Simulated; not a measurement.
# NaHg: reading a single point

```
CELL_PARAMETERS angstrom
3.64810 5.47469 0.00000
3.64810 -5.47469 0.00000
0.00000 0.00000 -5.28696
ATOMIC_POSITIONS crystal
Na 0.36800 0.63200 0.75000
Na 0.63200 0.36800 0.25000
Hg 0.30000 0.12400 0.75000
Hg 0.70000 0.87600 0.25000
Hg 0.12400 0.30000 0.25000
Hg 0.87600 0.70000 0.75000
Na 0.81400 0.18600 0.75000
Na 0.18600 0.81400 0.25000
```

The numbers come from plane-wave PAW DFT: PBE, no spin polarisation, 420 eV, 4×4×5 Γ-centred k points, gaussian occupations (width 0.0171 eV). Nothing was relaxed.

Q: Is the cell too large or too small?

A: The pressure is 0.1 GPa (compression positive), so with the atoms held at these fractions the cell is close to zero pressure.

Q: Describe some of the short contacts.

A: Hg–Hg at 3.09 Å: least valence density 0.20 e/Å³ and ELF 0.18 there. Na–Hg at 3.20 Å: least valence density 0.06 e/Å³ and ELF 0.05 there. Na–Na at 3.31 Å: least valence density 0.03 e/Å³ and ELF 0.10 there, so no covalent bond. Both are smooth PAW fields, read partly inside the augmentation spheres.

Q: What happens at the Fermi level?

A: It is a metal, with about 2.8 states/eV a cell as the mean within 0.25 eV of the Fermi level.

Q: Which element gives electrons and which takes them?

A: Bader charges in e: Na +0.75, Hg -0.75. In the mean Na gives up most and Hg takes most.

Q: Which atom feels the largest force, and which way?

A: The largest is on Na7 (and as large on other atoms): 0.13 eV/Å, components (0.00, 0.13, 0.00). It makes 71° with the line to a nearest neighbour, Hg4 at 3.25 Å.

Q: What is the formation energy?

A: -0.26 eV an atom against the elements' usual phases (free molecules for gases, crystals otherwise, with no correction for O₂ or N₂), so it is bound against them; other compounds may still compete. Relaxing would lower it.

Origin: a database entry at a rescaled volume.

The run behind this (8 atoms in its input) took 80 s on one thread (processor not recorded). The program was a development build.
